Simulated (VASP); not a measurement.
Here is a VASP 6.6.1 calculation.

File INCAR:

```
PREC = Accurate ; ENCUT = 520
EDIFF = 1E-6 ; ISMEAR = -1
SIGMA = 0.03 ; LREAL = False
LASPH = True ; NELM = 150
ALGO = Normal ; ISIF = 2
LWAVE = False ; LCHARG = False
ISPIN = 2 ; MAGMOM = 3 3
LORBIT = 11 ; LMAXMIX = 4
NBANDS = 23
```

KPOINTS

```
regular mesh
0
Gamma
  12 12 7
```

Contents of POSCAR:

```
Cr
1.0
    2.7140000000      0.0000000000      0.0000000000
   -1.3570000000      2.3503929459      0.0000000000
    0.0000000000      0.0000000000      4.4100000000
Cr
2
Direct
    0.3333333333      0.6666666667      0.2500000000
    0.6666666667      0.3333333333      0.7500000000
```

Potentials or basis: VASP PAW LDA potentials, release 64 (Cr_pv).

The run is started by

```console
$ cat potpaw_LDA.64/Cr_pv/POTCAR > POTCAR
$ mpirun -np 1 vasp_std > vasp.out
```

Q: What does it give for the band gap on the k mesh?

A: None (metal or under the smearing width).

Q: Estimate the site moments.

A: Cr +0.46 μB.

Q: Predict the net moment.

A: 1.00 μB per cell.

Q: What does it give for the pressure?

A: -38.5 GPa.

Stress tensor (GPa, compression positive):
```
-40.77   0.00   0.00
  0.00 -40.77   0.00
  0.00   0.00 -33.81
```

Caveat: the pressure on the cell as given is tens of GPa.

The LDA single point behind this (2 atoms in its input) needed 89 s (wall time) on one MPI rank of Intel Xeon Platinum 8259CL (Skylake/Cascade Lake). The host was shared with other jobs, which can slow a run.
